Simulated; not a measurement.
input.yaml:

```yaml
crystal:
  lattice:
    - [4.3510433438, 0.0, 0.0]
    - [-2.1755216719, 3.7681140687, 0.0]
    - [0.0, 0.0, 7.0881209681]
  atoms:
    - { symbol: La, position: [0.0, 0.0, 0.0] }
    - { symbol: Al, position: [0.3333333333, 0.6666666667, 0.6382024209] }
    - { symbol: Al, position: [0.6666666667, 0.3333333333, 0.3617975791] }
    - { symbol: Ge, position: [0.3333333333, 0.6666666667, 0.2700736064] }
    - { symbol: Ge, position: [0.6666666667, 0.3333333333, 0.7299263936] }
basis:
  ecutwfc: 420
  ecutrho_ratio: 4
kpoints:
  mp_grid: { grid: [8, 8, 4] }
hamiltonian:
  xc: pbe
scf:
  occupations: { method: gaussian, width: 0.05 }
output:
  forces: true
  stress: true
  eigenvalues: true
relax:
  f_tol: 0.01
  max_steps: 40
  cell: { stress_tol: 0.1, fix: [volume] }
```

Launched as:
```sh
dft run input.yaml --threads 4 --pin off --max-ram 8192MiB --backend cpu --events-out ev --progress --plain --runs-dir out
```

The chain of runs began from a cell as deposited in COD, expanded in volume.

Q: Predict the main results.

A: Energy lowered by 0.0 meV/atom, pressure -1.3 GPa, gap on the mesh zero (metallic) (PBE, scalar-relativistic).

What the program printed, in part:

```
Pseudopotentials: kind: paw
Pseudopotential: La, paw, valence charge 11, recommended cutoff 420 eV (normal), La.paw
Pseudopotential: Al, paw, valence charge 3, recommended cutoff 420 eV (normal), Al.paw
Pseudopotential: Ge, paw, valence charge 14, recommended cutoff 420 eV (normal), Ge.paw
Crystal: 5 atoms, lattice volume = 116.211 Å³
Basis set: ecut = 420 eV, 2297 PW (Γ), exchange–correlation on 60×60×96 points (8 copies of the dense FFT grid, shifted against one another)
Bands: 28, of which v1, the nominal top of the filled ones, is band 23 counted from 1 (22 counted from 0)
Symmetry: 12 space group operations
Space group: P-3m1 (ITA 164), of the structure as read, at distance tolerance 4.9e-5 Å
k-points: 35 of 256
Initial density: superposition of atomic densities (neutral atoms: chi_scale 0, normalization atom), corrected by the library's trained network
Initial wavefunctions: pseudopotential atomic-orbital guess
Functional: x = pbe(κ = 0.804, μ = 0.21951), c = pbe(β = 0.06672)
```

SCF trace (energy estimate counted from the last row; the run made several SCF loops, for ionic steps, more bands or searches for a lower state, numbered loop.iteration):
```
iteration   ΔE (eV)  density residual (eV)
      1.1  -4.7e-03                2.07e-2
      1.2  -8.4e-04                6.76e-3
      1.3   6.0e-05                3.06e-4
      1.4   1.4e-04                5.47e-5
      1.5   1.6e-04                1.19e-5
      1.6   1.6e-04                6.74e-7
      1.7   1.6e-04                7.70e-8
      2.1  -2.3e-05                7.56e-5
      2.2  -8.0e-06                2.41e-5
      2.3  -3.0e-06                1.09e-6
      2.4  -2.0e-06                8.27e-8
      2.5  -2.0e-06                1.60e-8
      3.1  -8.0e-06                1.99e-8
      3.2     0.000                7.09e-9
      3.3     0.000                1.48e-9
      3.4     0.000               4.07e-10
      3.5     0.000               1.34e-10
```

```
SCF converged after 5 iterations
Free energy (F): -15917.424715 eV
E sigma→0 (E₀):  -15917.423077 eV
Entropy (-TS):   -0.003275 eV (-0.655 meV/atom)
Fermi energy:    9.199643 eV
--- Per-component energies (eV) ---
  E_band       = -313.708009
  E_kinetic    = 458.513937
  E_local      = -5646.331702  (includes V_loc(G=0)·N_el)
  E_nonlocal   = 952.666347
  E_hartree    = 2476.122965
  E_xc         = -369.393929
  E_vxc        = -334.084879  (∫ρ·V_xc dr)
  E_paw        = -10390.667649  (= ΣΔE_a)
  E_vpaw       = -696.718186  (= ΣTr[D̂ρ^β])
  E_aug_tail   = 0.000554  (compensation charges beyond the density's cutoff)
  E_ewald      = -3398.331961
  E_smearing   = -0.003275  (= −TS)
--- Forces (eV/Å), atoms counted from 1 ---
  atom   1  La     0.00000000     0.00000000     0.00000000
  atom   2  Al     0.00000000     0.00000000     0.00074846
  atom   3  Al     0.00000000     0.00000000    -0.00074846
  atom   4  Ge     0.00000000     0.00000000    -0.00344267
  atom   5  Ge     0.00000000     0.00000000     0.00344267
--- Stress (GPa, compression-positive) ---
       -1.282070       0.000000       0.000000
        0.000000      -1.282070       0.000000
        0.000000       0.000000      -1.311901
  P = ⅓ Tr σ = -1.2920 GPa (-12.920 kbar)
--- Band table (eV; the first three rows and the last of 35) ---
  k-point 0: bands = ["-23.8159", "-15.0625", "-15.0625", "-15.0622", "-15.0622", "-15.0426", "-15.0424", "-15.0352", "-15.0352", "-15.0339", "-15.0339", "-7.7086", "-7.4045", "-7.4045", "-1.7367", "0.4288", "4.1628", "7.0116", "7.0116", "8.1464", "8.6606", "8.6606", "9.1250", "9.6904", "10.1494", "10.1494", "10.3218", "10.5879"]
  k-point 1: bands = ["-23.8159", "-15.0634", "-15.0634", "-15.0613", "-15.0613", "-15.0427", "-15.0423", "-15.0350", "-15.0350", "-15.0341", "-15.0341", "-7.7130", "-7.4045", "-7.4045", "-1.5727", "0.0764", "4.7351", "7.1614", "7.1614", "7.7845", "8.2395", "8.2395", "8.3176", "9.7266", "9.9984", "9.9984", "10.6811", "10.6811"]
  k-point 2: bands = ["-23.8159", "-15.0639", "-15.0639", "-15.0609", "-15.0609", "-15.0428", "-15.0423", "-15.0347", "-15.0347", "-15.0343", "-15.0343", "-7.7173", "-7.4045", "-7.4045", "-1.3321", "-0.3219", "5.6579", "6.6468", "7.5343", "7.5343", "7.6694", "7.6694", "8.3886", "9.5110", "9.8586", "9.8586", "10.7430", "10.7430"]
  k-point 34: bands = ["-23.7907", "-15.0629", "-15.0613", "-15.0612", "-15.0578", "-15.0408", "-15.0407", "-15.0360", "-15.0351", "-15.0348", "-15.0329", "-7.7106", "-7.6063", "-7.5774", "0.0167", "0.4671", "3.5936", "3.7491", "5.3006", "6.2274", "6.7137", "7.2894", "9.4765", "9.9564", "10.5908", "10.6393", "10.8454", "10.8692"]
--- Relaxed structure (2 steps of the walk, 2 accepted, 1 SCFs on fresh bases) ---
  F+E_penalty+E_count = -15917.42471483 eV   max|allowed force component| = 3.443e-3 eV/Å   (the final SCF, on the basis selected at the relaxed cell)
  cell:  # Å, volume = 116.2114 Å³
    - [4.35303, 0.00000, 0.00000]
    - [-2.17651, 3.76983, 0.00000]
    - [0.00000, 0.00000, 7.08167]
  atoms:
    - { symbol: La, position: [0.00000, 0.00000, 0.00000] }
    - { symbol: Al, position: [0.33333, 0.66667, 0.63828] }
    - { symbol: Al, position: [0.66667, 0.33333, 0.36172] }
    - { symbol: Ge, position: [0.33333, 0.66667, 0.27061] }
    - { symbol: Ge, position: [0.66667, 0.33333, 0.72939] }
```

Run time: 36 s on 4 threads of Intel(R) Xeon(R) Processor @ 2.50GHz (Skylake/Cascade Lake) (shared host), peak memory 0.54 GiB.

Total energies depend on the potentials used, so only differences within one code and one set of settings carry meaning.

Scalar-relativistic only: spin–orbit splittings of the heavy atoms' levels are missing. The cell is a metal with an odd number of electrons, and spin polarisation wasn't tried.
